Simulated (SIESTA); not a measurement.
Write an ASE script for SIESTA 5.4.2 that does the following.

```yaml
Task: equation of state
Functional: RPBE
Potentials_or_basis: PseudoDojo 0.4 standard (PBE files)
Basis: DZP (energy shift 0.002 Ry)
Grid_cutoff: 500 Ry
Energy_shift: 0.002 Ry
k_mesh: 8 × 8 × 8
Occupations: fermi-dirac, width 0.05 eV
Spin: no spin polarisation
```

Crystal: Sb.

```
CELL_PARAMETERS angstrom
2.15420 1.24373 3.75800
-2.15420 1.24373 3.75800
0.00000 -2.48746 3.75800
ATOMIC_POSITIONS crystal
Sb 0.76651 0.76651 0.76651
Sb 0.23349 0.23349 0.23349
```

One way to write it, as run:

run.py

```python
from ase import Atoms
from ase.calculators.siesta import Siesta
from ase.units import Ry, GPa
from ase.eos import EquationOfState

atoms = Atoms(
    ['Sb', 'Sb'],
    cell=[
        [2.1542, 1.2437279499, 3.758],
        [-2.1542, 1.2437279499, 3.758],
        [0.0, -2.4874558998, 3.758],
    ],
    scaled_positions=[
        [0.76651, 0.76651, 0.76651],
        [0.23349, 0.23349, 0.23349],
    ],
    pbc=True,
)

fdf = {
    'SCFMustConverge': False,
    'OccupationFunction': 'FD',
    'ElectronicTemperature': '0.05 eV',
    'MaxSCFIterations': '120',
    'SCF.Mixer.Method': 'Pulay',
    'SCF.Mixer.Weight': '0.25',
    'SCF.Mixer.History': '8',
    'SCF.DM.Tolerance': '5.0e-05',
    'SCF.H.Tolerance': '1.0e-03 eV',
    'WriteForces': 'true',
    'Charge.Mulliken': 'end',
}
calc = Siesta(
    label="Sb",
    command="siesta < PREFIX.fdf > PREFIX.out",
    pseudo_path="pseudos",
    pseudo_qualifier="",
    xc=('GGA', 'RPBE'),
    basis_set="DZP",
    mesh_cutoff=500 * Ry,
    energy_shift=0.002 * Ry,
    kpts=[8, 8, 8],
    spin="non-polarized",
    fdf_arguments=fdf,
)
atoms.calc = calc

cell0 = atoms.cell.copy()
volumes, energies = [], []
for x in [0.94, 0.96, 0.98, 1.0, 1.02, 1.04, 1.06]:
    atoms.set_cell(cell0 * x ** (1 / 3), scale_atoms=True)
    volumes.append(atoms.get_volume() / len(atoms))
    energies.append(atoms.get_potential_energy(force_consistent=True) / len(atoms))
    print(f"V = {volumes[-1]:.5f} A^3/atom   F = {energies[-1]:.6f} eV/atom", flush=True)
v0, e0, b0 = EquationOfState(volumes, energies, eos="birchmurnaghan").fit()
print(f"v0 = {v0:.4f} A^3/atom, e0 = {e0:.5f} eV/atom, B0 = {b0 / GPa:.1f} GPa")
```

Potentials or basis: PseudoDojo 0.4 standard (PBE files), DZP (energy shift 0.002 Ry).

Command:

```sh
$ python run.py
```

Results of the run:

```
Equilibrium volume                        : 33.34 Å³/atom (rough: see the caveat)
Bulk modulus at fixed shape and positions : 41 GPa (rough)
```

Caveat: the fit is doubtful: noisy points or a state that changes with volume; the minimum lies near or beyond the end of the volumes run; semicore shells carry a single zeta, which can move pressures by several GPa and volumes by a few percent; the cell was scaled at fixed shape and fractional positions, which overstates the stiffness of a crystal with free parameters, most of all of layers and chains; the potentials were made for another functional, which shifts forces and pressure; the basis of atomic orbitals isn't converged, which shifts pressures, moduli and gaps.

It took 2.9 min on 1 thread of Arm Neoverse V1, on a shared host, peak memory 0.25 GiB.
